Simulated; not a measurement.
## A series in volume per atom on NbIr

Periodic Kohn-Sham DFT of a crystal at fixed atoms; pressure and stress are positive in compression; the energy is the free energy less that of spherical unpolarised free atoms; site moments are those in the method's own spheres, positive along +z. The results are calculated, by an electronic-structure code.

Cell of the first row (space group P4/mmm, No. 123):
```
NbIr
1.0
      2.7899     0.0000     0.0000
      0.0000     2.7899     0.0000
      0.0000     0.0000     3.7841
Nb Ir
1 1
Direct
  0.50000 0.50000 0.50000
  0.00000 0.00000 0.00000
```

Settings of every row: method all-electron LAPW; functional LDA; relativity scalar; k mesh 14x14x11; filling fermi-dirac; smearing width 0.08 eV; basis error target 0.25 meV/atom; nucleus gaussian.

Atom start moment: 0 on all atoms.

Limits: no spin-orbit coupling on heavy atoms.

```
row  volume per atom (Å³)  pressure (GPa)  energy less free atoms (eV/atom)
  1                14.727          12.167                          -11.5101
  2                 15.04           5.173                           -11.527
  3                15.353          -1.087                          -11.5309
  4                 15.51          -3.966                          -11.5284
  5                15.667          -6.689                          -11.5231
  6                15.823          -9.264                          -11.5153
  7                 15.98         -11.699                          -11.5051
  8                16.293               ?                                 ?
  9                16.607         -20.176                          -11.4421
```

Question: what pressure and energy less free atoms should row 8 give?

Worked fit of pressure. Take u = (V_r/V)^(2/3) − 1 with V_r = 15.588 Å³ an atom, which is twice the finite (Eulerian) strain; such expansions in the strain, on which the Birch-Murnaghan equation of state is built, carry the rest volume and the bulk modulus. The shown rows have u = 0.03861, 0.02415, 0.01018, 0.00335, -0.00336, -0.00993, -0.01642, -0.04134. Least squares give pressure = −5.3429 + 406.239 × u + 1186.82 × u² + 960 × u³ GPa; a parabola predicts inner rows, each left out in turn, worse (root mean square 0.015 against 0.0045 GPa). The rows lie off it by 0.001, 0.000, -0.004, 0.003, 0.006, -0.003, -0.001, 0.000 (root mean square 0.003 GPa). The pressure vanishes at u = 0.0127, or V = 15.3 Å³ an atom, and there the bulk modulus at fixed shape and fractions is B = −V dP/dV = (2/3)(1 + u) dP/du = 295 GPa. Letting shape and atoms relax would as a rule lower it, by much in layered, chain or molecular crystals. The withheld row has u = -0.02906, so the fit gives −5.3429 + 406.239 × (-0.02906) + 1186.82 × (-0.02906)² + 960 × (-0.02906)³ = -16.170 GPa.

The calculation gave -16.177 GPa. The fit lies 0.007 GPa (0.022 % of the column's range) above it; its largest miss of a shown row is 0.006 GPa.

Worked fit of energy less free atoms. Take u = (V_r/V)^(2/3) − 1 with V_r = 15.588 Å³ an atom, which is twice the finite (Eulerian) strain; such expansions in the strain, on which the Birch-Murnaghan equation of state is built, carry the rest volume and the bulk modulus. The shown rows have u = 0.03861, 0.02415, 0.01018, 0.00335, -0.00336, -0.00993, -0.01642, -0.04134. Least squares give energy less free atoms = −11.52611 − 0.7819 × u + 30.628 × u² + 9.4 × u³ eV/atom; a parabola predicts inner rows, each left out in turn, worse (root mean square 0.00015 against 4.6e-05 eV/atom). All shown rows lie on it to the printed digit. Its lowest point lies at u = 0.0127, or V = 15.3 Å³ an atom, and the curvature there gives the bulk modulus at fixed shape and fractions, B = (4/9)(1 + u)² E″(u)/V = 296 GPa. Letting shape and atoms relax would as a rule lower it, by much in layered, chain or molecular crystals. The withheld row has u = -0.02906, so the fit gives −11.52611 − 0.7819 × (-0.02906) + 30.628 × (-0.02906)² + 9.4 × (-0.02906)³ = -11.4778 eV/atom.

The calculation gave -11.4777 eV/atom. The fit lies 0.0001 eV/atom (0.11 % of the column's range) below it, one unit of the last digit.

Timing: 9 timed runs behind this (inputs of 2 atoms) took 50 to 65 s of wall time each (median 52 s), on one thread of AMD EPYC 9R45 (Zen 5). Launch command: `dft run input.yaml --threads 1 --pin off --max-ram 3072MiB --backend cpu --events-out ev --progress --plain --runs-dir out`. The hosts were shared with other jobs. The program was a development build.
